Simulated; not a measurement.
**Density of states of SrAl₂H₂**

```yaml
crystal:
  lattice:
    - [4.52530, 0.00000, 0.00000]
    - [-2.26265, 3.91902, 0.00000]
    - [0.00000, 0.00000, 4.72140]
  atoms:
    - { symbol: Sr, position: [0.00000, 0.00000, 0.00000] }
    - { symbol: Al, position: [0.33333, 0.66667, 0.45890] }
    - { symbol: Al, position: [0.66667, 0.33333, 0.54110] }
    - { symbol: H, position: [0.33333, 0.66667, 0.09760] }
    - { symbol: H, position: [0.66667, 0.33333, 0.90240] }
```

The cell is COD entry 1521079, as deposited and not checked against the literature; nothing was relaxed.

The calculation used DFT, PBE, all-electron LAPW, scalar-relativistic.

Numerical set-up: a Γ-centred 5×5×4 k mesh, Fermi–Dirac smearing of 0.03 eV, basis error target 1 meV/atom, no spin polarisation; the mesh is coarse along some axis.

States per eV and cell, averaged over 0.6 eV, from -8.8 to 1.2 eV, with energies (bin centres) from the Fermi level; empty bins are left out. 

```json
{"E (eV)": "-8.6", "total": "0.07"}
{"E (eV)": "-8.0", "total": "0.52"}
{"E (eV)": "-7.4", "total": "1.08"}
{"E (eV)": "-6.8", "total": "1.53"}
{"E (eV)": "-6.2", "total": "1.16"}
{"E (eV)": "-5.6", "total": "1.95"}
{"E (eV)": "-5.0", "total": "0.33"}
{"E (eV)": "-4.4", "total": "0.03"}
{"E (eV)": "-3.8", "total": "0.94"}
{"E (eV)": "-3.2", "total": "2.87"}
{"E (eV)": "-2.6", "total": "1.08"}
{"E (eV)": "-2.0", "total": "1.84"}
{"E (eV)": "-1.4", "total": "1.89"}
{"E (eV)": "-0.8", "total": "1.13"}
{"E (eV)": "-0.2", "total": "0.26"}
{"E (eV)": "0.4", "total": "0.33"}
{"E (eV)": "1.0", "total": "1.25"}
```

Timing: the run behind this (5 atoms in its input) took 18 s of wall time on 2 threads (processor not recorded). The program was a development build.
